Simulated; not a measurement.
Wanted: the native input for a run.

* Task: relaxation of cell and atoms
* Functional: RPBE
* Potentials or basis: all-electron LAPW, scalar-relativistic
* Basis error allowed: 0.001 eV/atom
* k mesh: 10 × 10 × 10
* Occupations: fermi-dirac, width 0.05 eV
* Spin: no spin polarisation

Crystal: NbC (Niobocarbide).

```
Nb C
1.0
     0.00000    2.23455    2.23455
     2.23455    0.00000    2.23455
     2.23455    2.23455    0.00000
Nb C
1 1
Direct
  0.00000 0.00000 0.00000
  0.50000 0.50000 0.50000
```

The input as run:

input.yaml

```yaml
crystal:
  lattice:
    - [0.0, 2.23455, 2.23455]
    - [2.23455, 0.0, 2.23455]
    - [2.23455, 2.23455, 0.0]
  atoms:
    - { symbol: Nb, position: [0.0, 0.0, 0.0] }
    - { symbol: C, position: [0.5, 0.5, 0.5] }
kpoints:
  mp_grid: { grid: [10, 10, 10] }
scf:
  occupations: { method: fermi_dirac, width: 0.05 }
hamiltonian:
  xc: rpbe
  pseudopotentials: { kind: all_electron, lapw: { basis_error: 0.001 } }
output:
  forces: true
  stress: true
relax:
  f_tol: 0.02
  max_steps: 60
  cell: {}
```

Potentials or basis: all-electron LAPW, scalar-relativistic.

Run with:

```console
$ dft run input.yaml --threads 1 --pin off --max-ram 3072MiB --backend cpu --events-out ev --progress --plain --runs-dir out
```

Results of the run:

The relaxed volume is 11.42 Å³/atom and the relaxed cell is a = 3.184 Å, b = 3.184 Å, c = 3.184 Å, α = 60.00°, β = 60.00°, γ = 60.00°. The space group after relaxing (to 0.05 Å) is Fm-3m (No. 225). The energy gained by relaxing is 5.5 meV/atom. The ionic steps are 5 and the pressure after relaxing is 0.0 GPa.

Run time: 20 s on 1 thread of Arm Neoverse V2 (shared host), peak memory 0.31 GiB.
